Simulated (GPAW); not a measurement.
Runs of GPAW 26.7.0 on GaAs. The structure is hexagonal, space group P6_3mc (No. 186). Conventional cell: a = 3.994 Å, b = 3.994 Å, c = 6.586 Å, α = 90.00°, β = 90.00°, γ = 120.00°. As (site symmetry 3m) is surrounded by 4 Ga at 2.45 to 2.46 Å. Ga (site symmetry 3m) has 4 As at 2.45 to 2.46 Å as nearest neighbours. Measurements of this composition are mostly on another form, of space group No. 216.

| task | level | potentials or basis | spin | cell | k mesh | cutoff (eV) | smearing | maxiter | data set | band path | band points | spin axis theta (degrees) | mesh quality | gap on the mesh (eV) | pressure (GPa) | largest force (eV/Å) |
| --- | --- | --- | --- | --- | --- | --- | --- | --- | --- | --- | --- | --- | --- | --- | --- | --- |
| band structure | mBEEF | GPAW PAW data sets (gpaw-data 1.2.1), pw | SOC, no magnetisation | as given | 6 × 6 × 3 | 600 | fermi-dirac 0.05 eV | 150 | - | GMKGALHA,LM,KH | 60 | 54.7 | not flagged | 0.81 | (a) | 0.01 |
| single point | LDA | the program's PAW data sets (release 1.2.1) made for this functional, pw | off | as given | 6 × 6 × 4 | 450 | fermi-dirac 0.05 eV | 80 | - | - | - | - | not flagged | 0.31 | -1.4 | 0.01 |
| electron localisation function | revPBE | the program's PAW data sets (release 1.2.1) made for this functional, pw | off | as given | 4 × 4 × 2 | 510 | fermi-dirac 0.01 eV | 150 | - | - | - | - | coarse | 0.62 | 5.3 | (b) |
| band structure | PW91 | PAW data sets generated in the run's folder for this functional, pw | SOC, no magnetisation | as given | 6 × 6 × 3 | 600 | fermi-dirac 0.05 eV | 150 | - | GMKGALHA,LM,KH | 60 | 90 | not flagged | 0.36 | 3.5 | 0.02 |
| Born charges | revPBE+D3(BJ) | the program's PAW data sets (release 1.2.1) made for this functional, pw | off | relaxed | 4 × 4 × 2 | 510 | fermi-dirac 0.01 eV | 150 | - | - | - | - | coarse | 0.59 | 0.0 | - |
| band structure | LDA | PAW data sets generated in the run's folder for this functional, pw | off | as given | 6 × 6 × 3 | 600 | fermi-dirac 0.05 eV | 150 | - | GMKGALHA,LM,KH | 80 | - | not flagged | 0.31 | -1.4 | 0.01 |
| relaxation of cell and atoms | revTPSS | GPAW PAW data sets (gpaw-data 1.2.1), pw | off | relaxed to 2 GPa | 6 × 6 × 3 | 600 | fermi-dirac 0.05 eV | 150 | - | - | - | - | not flagged | 0.77 | 2.0 | 0.02 |
| relaxation of cell and atoms | RPBE | the program's PAW data sets (release 1.2.1) made for this functional, pw | off | relaxed to 1 GPa | 6 × 6 × 3 | 600 | fermi-dirac 0.05 eV | 150 | - | - | - | - | not flagged | 0.16 | 1.0 | 0.03 |

Task: Estimate the missing entries.

Result: (a) 0.8; (b) 0.04.

Caveats: some runs use coarse meshes; the cutoff is short for stress and forces, so pressures can be off by a GPa or more (some runs); spin-orbit coupling was added after a scalar SCF, so levels and gaps hold it while energy, forces, pressure and moments don't (some runs); this program's spin-orbit splittings come out too wide for heavy elements (some runs); the PAW data sets were made with another functional, which shifts forces and pressure a little (some runs); the real-space grid changes only in steps as the cell moves (some runs); the LO-TO splitting is left out (some runs); an odd mesh through Γ misses points on the zone boundary, where band edges often lie (some runs).

A k mesh can miss the band edges, and rows without SOC leave out spin-orbit coupling on As, Ga.

Runs at the PBE level aren't shown here.

Timing: 8 timed runs behind this (inputs of 4 atoms) needed 8.3 s to 3.8 min of wall time each (median 58 s), on one thread of various Arm Neoverse and Intel Xeon processors. Of these: LDA single point, 14 s; LDA band structure, 45 s; RPBE cell relaxation, 46 s; PW91 band structure, 70 s; revTPSS cell relaxation, 2.4 min; mBEEF band structure, 3.8 min. The times give a sense of scale, and aren't a controlled comparison. The hosts were shared, so the times are rough.
